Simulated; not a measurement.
## TaRu: moving Ta off its site

TaRu, Pm-3m, a = 3.187 Å (as given, not relaxed at this level: -11.0 GPa). The structure is a COD entry; whether it is the stable form wasn't checked. The program: PBEsol, PAW, 420 eV, Γ-centred 16×16×16 mesh on 2 atoms, Gaussian smearing 0.15 eV; no spin polarisation.

```
CELL_PARAMETERS angstrom
3.18700 0.00000 0.00000
0.00000 3.18700 0.00000
0.00000 0.00000 3.18700
ATOMIC_POSITIONS crystal
Ta 0.50000 0.50000 0.50000
Ru 0.00000 0.00000 0.00000
```

Atom 1 (Ta) moves by x along the unit vector (0.707, 0.707, 0.000), with its periodic images; all else is held. y is the free energy of the cell over the start, F the force along the path summed over the moved atoms. Symmetry makes y even in x.

| x (Å) | y (meV) | F (eV/Å) |
| --- | --- | --- |
| -0.1000 | 18.00 | 0.37 |
| -0.0500 | 4.41 | 0.18 |
| 0.0000 | 0.00 | 0.00 |
| 0.0125 | 0.27 | -0.04 |
| 0.0250 | ? | ? |
| 0.0375 | 2.47 | -0.13 |
| 0.0625 | 6.91 | -0.22 |
| 0.0750 | 10.00 | -0.27 |
| 0.0875 | 13.69 | -0.32 |

Problem. Fit y = c2 x² + c4 x⁴ to the energies of the other rows, give the force constant, and predict energy and force of the missing row.

Solution. Least squares on the rows shown. y = 1749.7 x² + 5023.0 x⁴. The force constant is 2 c2 = 3.50 eV/Å², for the cell as given, at -11.0 GPa (for all images moving together, not for a lone atom). With two atoms in a cubic cell this is the optical mode at Γ (in a metal it hangs on mesh and smearing): ω = 521.5 √(2 c2/μ) = 121 cm⁻¹ for μ = 64.85 u. The force −dy/dx at the missing row is -0.09 eV/Å (computed -0.09). At x = 0.0250 the fit asked for gives 1.10 meV. The run gave 1.10 meV, the same to the digits shown.

Spin–orbit coupling is left out, which can shift energies with elements as heavy as these.

Ta sits in a true minimum against this displacement: the energy rises on both sides and the force always points back to the site. The well is almost harmonic, with the positive quartic term adding only a little stiffening at the largest displacements. Moving Ta towards some of its Ru neighbours raises the short-range repulsion, while the d–d bonding between an early and a late transition metal, strong near half filling of the joint d band, probably supplies much of the restoring force. Since the cell is under tension, the force constant of 3.50 eV/Å² is probably lower than it would be at the relaxed volume. Cubic symmetry makes the quadratic term the same in every direction, but the quartic term belongs to this path alone. A stable optical mode doesn't make the cubic phase the ground state: near-equiatomic TaRu is known to transform martensitically to structures of lower symmetry on cooling, and the lattice strain involved isn't probed by shifting one sublattice in a fixed cubic cell.

Time and hardware: 9 of the runs behind this (PBEsol single point; inputs of 2 atoms) needed 6.8 to 52 s of wall time each (median 44 s), on one thread of Arm Neoverse V1. Launch command: `dft run input.yaml --threads 1 --pin off --max-ram 2560MiB --backend cpu --events-out ev --progress --plain --runs-dir out`. The hosts were shared with other jobs. The program was a development build.
